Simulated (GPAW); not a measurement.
Runs of GPAW 26.7.0 on SrFeO3. Symmetry: Pm-3m, No. 221, cubic system. Conventional cell: a = 3.829 Å, b = 3.829 Å, c = 3.829 Å, α = 90.00°, β = 90.00°, γ = 90.00°. Around Sr (site symmetry m-3m) lie 12 O at 2.71 Å. Fe (site symmetry m-3m) has 6 O at 1.91 Å as nearest neighbours. Around O (site symmetry 4/mmm) lie 2 Fe at 1.91 Å. The cell is a database's computed one.

```csv
task,level,potentials or basis,spin,U,band path,band points,spin axis theta (degrees),spin axis phi (degrees),pressure (GPa),moment (μB)
band structure,RPBE,"the program's PAW data sets (release 1.2.1) made for this functional, pw","collinear, ferromagnetic start, SOC",-,"GXMGRX,MR",100,0,0,(b),3.11
band structure,rSCAN,"GPAW PAW data sets (gpaw-data 1.2.1), pw","collinear, ferromagnetic start, SOC",-,"GXMGRX,MR",80,90,45,0.1,3.79
band structure,PBE+U,"GPAW PAW data sets (gpaw-data 1.2.1), pw","collinear, ferromagnetic start",Fe d U = 3.5 eV,"GXMGRX,MR",60,-,-,(a),4.01
band structure,mBEEF,"GPAW PAW data sets (gpaw-data 1.2.1), pw","collinear, ferromagnetic start, SOC",-,"GXMGRX,MR",80,0,0,3.3,3.77
```

Alike in all rows: cell as given; k mesh 5 × 5 × 5; cutoff (eV) 800; smearing fermi-dirac 0.05 eV.

Question: Fill in the values left out.

Answer: (a) 10.2; (b) 7.9.

Caveats: a cell with one magnetic atom can't hold antiferromagnetic order, which such compounds often take; spin-orbit coupling was added after a scalar SCF, so levels and gaps hold it while energy, forces, pressure and moments don't (some runs); the PAW data sets were made with another functional, which shifts forces and pressure a little (some runs).

Wall-clock times with 5 atoms in the input: PBE+U band structure, 2.5 min; RPBE band structure, 3.6 min; mBEEF band structure, 5.7 min; rSCAN band structure, 6.5 min. They ran on one thread of AMD EPYC 7B13 (Zen 3). Each time covers all that its run computed. The hosts were shared with other jobs.
